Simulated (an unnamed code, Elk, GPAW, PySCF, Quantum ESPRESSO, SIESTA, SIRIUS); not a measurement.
# Ge: bulk modulus by level of theory

```cif
data_structure
_symmetry_space_group_name_H-M 'Fd-3m:1'
_symmetry_Int_Tables_number 227
_cell_length_a 5.6578
_cell_length_b 5.6578
_cell_length_c 5.6578
_cell_angle_alpha 90.000
_cell_angle_beta 90.000
_cell_angle_gamma 90.000
_cell_volume 181.11
loop_
_atom_site_label
_atom_site_type_symbol
_atom_site_symmetry_multiplicity
_atom_site_Wyckoff_symbol
_atom_site_fract_x
_atom_site_fract_y
_atom_site_fract_z
_atom_site_occupancy
Ge1 Ge 8 a 0.25000 0.25000 0.25000 1
```

```csv
rung,level,program and potentials,cutoff (eV),k mesh,smearing,core time,chip,bulk modulus (GPa),miss,notes
LDA,LDA,"GPAW, PAW data sets generated for this functional",600,8 × 8 × 8,fermi-dirac 0.05,-,Intel Xeon 6975P-C Granite Rapids,71.5,-5.7 %,-
GGA,WC,"GPAW, PAW data sets generated for this functional",600,8 × 8 × 8,fermi-dirac 0.05,-,Intel Xeon Platinum 8488C Sapphire Rapids,67.1,-11.5 %,-
GGA + dispersion,revPBE+D3(zero damping),"GPAW, the program's PAW data sets (release 1.2.1) made for this functional",600,8 × 8 × 8,fermi-dirac 0.05,-,Intel Xeon Platinum 8488C Sapphire Rapids,(a),?,-
non-local van der Waals functional,vdW-DF-cx,"GPAW, GPAW PAW data sets (gpaw-data 1.2.1)",600,8 × 8 × 8,fermi-dirac 0.05,-,Arm Neoverse V2,63.5,-16.2 %,potentials made for PBE
GGA,PBEsol,"GPAW, PAW data sets generated for this functional",600,8 × 8 × 8,fermi-dirac 0.05,-,Arm Neoverse V1,67.2,-11.3 %,-
GGA,PBEint,"GPAW, PAW data sets generated for this functional",600,8 × 8 × 8,fermi-dirac 0.05,-,Arm Neoverse V1,64.6,-14.8 %,-
LDA,LDA,"unnamed code, all-electron LAPW, scalar-relativistic",-,8 × 8 × 8,fermi-dirac 0.05,91 s,AMD EPYC Zen 3,(b),?,-
GGA + dispersion,AM05+D4,"Quantum ESPRESSO, PseudoDojo 0.4.1 SR PBE standard",1061,8 × 8 × 8,fermi-dirac 0.05,-,AMD EPYC 7B13 Zen 3,67.7,-10.7 %,potentials made for PBE
GGA,PBEsol,"SIRIUS, PseudoDojo 0.4.1 PBEsol standard (scalar relativistic)",1078,8 × 8 × 8,fermi-dirac 0.05,-,Intel Xeon Platinum 8259CL Skylake/Cascade Lake,66.1,-12.8 %,-
GGA,PBEsol,"SIESTA, files PseudoDojo sr-pbesol-0.4.1-standard, DZP (energy shift 0.003 Ry; two zetas on semicore shells)",-,8 × 8 × 8,fermi-dirac 0.05,-,Arm Neoverse V1,67.2,-11.3 %,atomic basis
LDA,LDA,"SIESTA, files PseudoDojo sr-lda-0.4.1-standard, DZP (energy shift 0.003 Ry; two zetas on semicore shells)",-,8 × 8 × 8,fermi-dirac 0.05,-,Intel Xeon 6975P-C Granite Rapids,71.3,-5.9 %,atomic basis
GGA,PBEsol,"Elk, all-electron APW+lo, large basis",-,8 × 8 × 8,fermi-dirac 0.05,-,Arm Neoverse N1,(c),?,-
GGA + dispersion,revPBE+D3(BJ),"PySCF, DZVP-MOLOPT-SR/GTH-PBE (potentials made for PBE)",-,4 × 4 × 4,fermi-dirac 0.05,-,Intel Xeon Skylake/Cascade Lake,48.0,-36.7 %,coarse mesh; atomic basis; potentials made for PBE
GGA + dispersion,revPBE+D3(OP),"PySCF, DZVP-MOLOPT-SR/GTH-PBE (potentials made for PBE)",-,4 × 4 × 4,fermi-dirac 0.05,-,Intel Xeon Skylake/Cascade Lake,45.3,-40.2 %,coarse mesh; atomic basis; potentials made for PBE
GGA + dispersion,revPBE+D4,"PySCF, DZVP-MOLOPT-SR/GTH-PBE (potentials made for PBE)",-,4 × 4 × 4,fermi-dirac 0.05,-,Intel Xeon Skylake/Cascade Lake,49.5,-34.7 %,coarse mesh; atomic basis; potentials made for PBE
```

Times are single runs on shared hosts, so they are rough; meshes, cutoffs and the tasks' sizes weigh on the time. Task: equation of state. All rows: no spin polarisation. Smearing widths are in eV. The cell comes from a database and isn't always the measured one. For a metal such meshes aren't converged. Meshes differ between rows, which moves values too. Meshes are those of the run's cell of 2 atoms unless a note names another. Misses use the values as printed. Runs on faulty files, with rough fits or with known faults for this quantity aren't shown. No row holds spin-orbit coupling.

Measured: 75.8 GPa (arxiv:1908.00180). The runs are for a static lattice.

Estimate the values left out from the other rows.

(a) 59.2 GPa, miss -21.9 %; (b) 70.2 GPa, miss -7.4 %; (c) 66.3 GPa, miss -12.5 %.

The version of Quantum ESPRESSO was 7.5.
